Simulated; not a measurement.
# Where the states of BeTe lie

Space group F-43m (No. 216). a = 5.663 Å, b = 5.663 Å, c = 5.663 Å, α = 90.00°, β = 90.00°, γ = 90.00°
```
atom  site  symmetry       x       y       z
  Be    4a      -43m  0.0000  0.0000  0.0000
  Te    4d      -43m  0.2500  0.2500  0.7500
```

The runs use the primitive cell with vectors (0.000, 2.831, 2.831), (2.831, 0.000, 2.831), (2.831, 2.831, 0.000) Å, to which the k mesh refers.

The cell is the one relaxed in the Materials Project (mp-252), not relaxed further here; entries there can be hypothetical.

Spin–orbit coupling is left out, though it moves levels of the heavy atoms by tenths of an eV or more.

The calculation used DFT, r2SCAN, all-electron LAPW, scalar-relativistic.

The runs use a Γ-centred 8×8×8 k mesh, Fermi–Dirac smearing of 0.02 eV, basis error target 1 meV/atom, no spin polarisation.

States per eV and cell, averaged over 0.4 eV, from -5.8 to 3.6 eV, with energies (bin centres) from the valence-band top; empty bins are left out. The partial columns, the largest 3 alone, are projections on Löwdin-orthogonalised atomic shells (those that the program's projection atoms carry: the occupied ones and, for some elements, an empty d or f shell; other empty shells have no column), summed over atoms of an element. Weights on diffuse s and p shells depend on that basis and aren't pure angular character.

```csv
E (eV),total,Te 5p,Be 2s,Te 5s
-5.7,0.01,0.01,0.00,0.00
-5.3,0.55,0.43,0.10,0.01
-4.9,2.31,1.66,0.55,0.06
-4.5,0.74,0.54,0.13,0.05
-4.1,0.44,0.32,0.06,0.04
-3.7,0.92,0.79,0.05,0.03
-3.3,1.10,0.95,0.07,0.03
-2.9,1.29,1.12,0.06,0.03
-2.5,1.74,1.55,0.04,0.02
-2.1,1.62,1.44,0.03,0.02
-1.7,1.63,1.45,0.02,0.01
-1.3,1.43,1.28,0.01,0.01
-0.9,0.77,0.69,0.01,0.00
-0.5,0.38,0.34,0.00,0.00
-0.1,0.07,0.07,0.00,0.00
2.7,0.16,0.01,0.01,0.00
3.1,0.42,0.03,0.04,0.00
3.5,0.78,0.07,0.11,0.01
```

(1) Which of the resolved shells contributes most in the top eV of the valence band?

Results:

(1) Te 5p, with 90 % of all states there; Be 2s follows with 0 %.

Cost: the run behind this (2 atoms in its input) took 12 s (wall time) on one thread (processor not recorded). The program was a development build.
